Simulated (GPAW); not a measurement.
The system is YZn.

```
Y Zn
1.0
     0.00000    2.96299    2.96299
     2.96299    0.00000    2.96299
     2.96299    2.96299    0.00000
Y Zn
1 1
Direct
  0.00000 0.00000 0.00000
  0.50000 0.50000 0.50000
```

The cell comes from a database or a generator and needn't be the stable form of this composition.

```yaml
Program: GPAW 26.7.0
Task: single point
Functional: PBE
Potentials_or_basis: GPAW PAW data sets (gpaw-data 1.2.1)
Cutoff: 600 eV
Basis: pw
k_mesh: 8 × 8 × 8
Occupations: fermi-dirac, width 0.05 eV
Spin: no spin polarisation
```

On this cell: pressure -0.3 GPa; largest force zero by symmetry; band gap on the k mesh none (metal or under the smearing width).

The same run follows on a disturbed copy (atoms moved at random, drawn with an rms of 0.05 Å):

```xyz
2
Lattice="0.0000 2.9630 2.9630 2.9630 0.0000 2.9630 2.9630 2.9630 0.0000" Properties=species:S:1:pos:R:3 pbc="T T T"
Y    -0.0139    0.0335   -0.0074
Zn    2.9184    2.9890    2.9687
```

Task: What changes?

Result: The energy (extrapolated to zero smearing) moves by +0.9 meV/atom; pressure -0.3 GPa; largest force 0.106 eV/Å; band gap on the k mesh none (metal or under the smearing width).

Forces in eV/Å, atoms in the order of the input:
```
Y   -0.095 -0.023  0.040
Zn   0.095  0.023 -0.040
```

Of two timed runs behind this (PBE single point; inputs of 2 atoms), the shorter took 20 s of wall time and the longer 2.7 min, on one thread of Arm Neoverse V2. The hosts were shared with other jobs.
